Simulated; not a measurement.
**Electric field gradients in B₆P**

The cell is a computed structure from the Materials Project (it need not be an observed phase), taken as it stands.

Space group R-3m:H (No. 166); a = 5.9794, c = 11.8277 Å, γ = 120.00°.

| site | Wyckoff | site symmetry | x | y | z |
| --- | --- | --- | --- | --- | --- |
| B1 | 18h | .m | 0.8222 | 0.1778 | 0.3618 |
| B7 | 18h | .m | 0.8954 | 0.1046 | 0.1174 |
| P | 6c | 3m | 0.0000 | 0.0000 | 0.4053 |

One atom of each set is listed; the run and its k-mesh use a cell of 14 atoms with edges of 5.24, 5.24, 5.24 Å.

Method: Kohn–Sham DFT, PBE, plane waves and PAW, scalar-relativistic, 420 eV cutoff, Γ-centred 7×7×7 k-points, Fermi–Dirac smearing 0.05 eV.

V_zz is the principal component of the electric field gradient with the largest magnitude, η = (V_xx − V_yy)/V_zz and C_Q = eQV_zz/h. ν_Q = 3|C_Q|/[2I(2I − 1)].

¹¹B: I = 3/2, Q = 40.59 mb. Quadrupole moments are those of Pyykkö's year-2017 table.

Problem. What field gradients does the calculation give at each kind of site?

Solution. 

```json
{"site": "B1", "atoms": "6", "first shell": "5 B at 1.75–1.80 Å, 1 P at 1.91 Å", "C_Q (MHz)": "0.114", "η": "0.30", "ν_Q (MHz)": "0.057"}
{"site": "B7", "atoms": "6", "first shell": "6 B at 1.74–1.88 Å", "C_Q (MHz)": "-1.33", "η": "0.21", "ν_Q (MHz)": "0.665"}
```

P has no stable isotope with a ground-state quadrupole moment in the table, so these sites are left out.

Time and hardware: the run behind this (14 atoms in its input) took 15 s (wall time) on one thread of Intel Xeon Platinum 8259CL (Skylake/Cascade Lake). Launch command: `dft run input.yaml --threads 1 --pin off --max-ram 2560MiB --backend cpu --events-out ev --progress --plain --runs-dir out`. The host was shared, so the time is rough. The program was a development build.
